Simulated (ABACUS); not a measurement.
Ni3Se2:

```xyz
5
Lattice="3.0151 1.7408 2.4200 -3.0151 1.7408 2.4200 0.0000 -3.4815 2.4200" Properties=species:S:1:pos:R:3 pbc="T T T"
Se    0.0000    0.0000    5.4451
Se    0.0000    0.0000    1.8150
Ni   -1.5075    0.0000    3.6301
Ni    0.7538    1.3056    3.6301
Ni    0.7538   -1.3056    3.6301
```

| Property | Result |
| --- | --- |
| Program | ABACUS 3.10.1 |
| Task | single point |
| Functional | PBE |
| Potentials or basis | PseudoDojo NC SR 0.4.1 PBE standard |
| Cutoff | 1333 eV |
| Density cutoff | 5333 eV |
| Basis | plane waves |
| k mesh | 6 × 6 × 6 |
| Occupations | fermi-dirac, width 0.05 eV |
| Spin | collinear spin, ferromagnetic start |
| Starting moments | [0.0, 0.0, 1.0, 1.0, 1.0] μB |

On this cell: pressure 1.9 GPa; largest force 0.511 eV/Å; net moment 0.00 μB per cell; band gap on the k mesh none (metal or under the smearing width).

The same run follows on a disturbed copy (atoms moved at random, drawn with an rms of 0.05 Å):

```
Se Ni
1.0
     3.01509    1.74076    2.42004
    -3.01509    1.74076    2.42004
     0.00000   -3.48153    2.42004
Se Ni
2 3
Direct
  0.74261 0.74647 0.76160
  0.25363 0.24593 0.24412
  0.25397 0.74842 0.49791
  0.73842 0.49204 0.24194
  0.50183 0.25570 0.75144
```

Q: What does the disturbed cell give?

A: The energy (extrapolated to zero smearing) moves by +14.1 meV/atom; pressure 2.4 GPa; largest force 0.971 eV/Å; net moment 0.00 μB per cell; band gap on the k mesh none (metal or under the smearing width).

Forces on the atoms (eV/Å):
```
Se   0.098  0.822  0.506
Se  -0.324 -0.498 -0.618
Ni  -0.397 -0.193 -0.203
Ni   0.371 -0.074  0.876
Ni   0.252 -0.058 -0.561
```

Stress tensor (GPa, compression positive):
```
 0.48 -0.76  0.13
-0.76  2.98  0.41
 0.13  0.41  3.69
```

Caveats: the cell's inner coordinates are idealised or old, which leaves forces on the atoms.

Run times: of two timed runs behind this (PBE single point; inputs of 5 atoms), the shorter took 4.8 min of wall time and the longer 21 min, on 4 MPI ranks of Intel Xeon Platinum 8175M (Skylake/Cascade Lake). Launch command: `OMP_NUM_THREADS=1 mpirun -np 4 abacus > log`. The hosts were shared with other jobs.
